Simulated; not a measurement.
# TlPF₆, one structure, two calculations

Cell: an entry of the Crystallography Open Database (COD), ions relaxed with PBE at fixed cell.

Space group Pa-3 (No. 205); a = 7.9400 Å.

```csv
site,Wyckoff,site symmetry,x,y,z
Tl,4b,.-3.,0.5000,0.5000,0.5000
P,4a,.-3.,0.0000,0.0000,0.0000
F,24d,1,0.1313,0.1434,0.9313
```

One atom of each set is listed.

First run. All values are calculated (DFT, PBE, plane waves and PAW, scalar-relativistic, 420 eV cutoff, Γ-centred 3×3×3 k-points, Fermi–Dirac smearing 0.02 eV), not measured.

```json
{"site": "Tl", "V_zz (10²¹ V/m²)": "0.78", "η": "0.00"}
{"site": "P", "V_zz (10²¹ V/m²)": "-0.054", "η": "0.00"}
{"site": "F", "V_zz (10²¹ V/m²)": "18.85", "η": "0.08"}
```

Second run. The same atoms and settings, except that the functional is r2SCAN and the cutoff is 500 eV.

Task: What does the second run give?

Result: 

| site | V_zz | η | change of V_zz |
| --- | --- | --- | --- |
| Tl | 0.71 | 0.00 | -0.07 |
| P | -0.047 | 0.00 | +0.01 |
| F | 19.26 | 0.07 | +0.41 |

The largest change of V_zz is on F, from 18.85 to 19.26. In per cent, |V_zz| changes by -8 on Tl, +2 on F (all sites that start above 0.5).

Spin–orbit coupling is left out, which by the program's warning shifts gradients at and beside heavy atoms such as Tl by some per cent, and by up to a factor of two.
For the second run: The largest force is 0.6 eV/Å, so the atoms aren't at the calculated equilibrium and relaxing them would move these values.

Timing: of two timed runs behind this (inputs of 32 atoms), the shorter took 53 s of wall time and the longer 74 s, on one thread of Arm Neoverse V2. Launch command: `dft run input.yaml --threads 1 --pin off --max-ram 3072MiB --backend cpu --events-out ev --progress --plain --runs-dir out`. The hosts were shared with other jobs. The program was a development build.
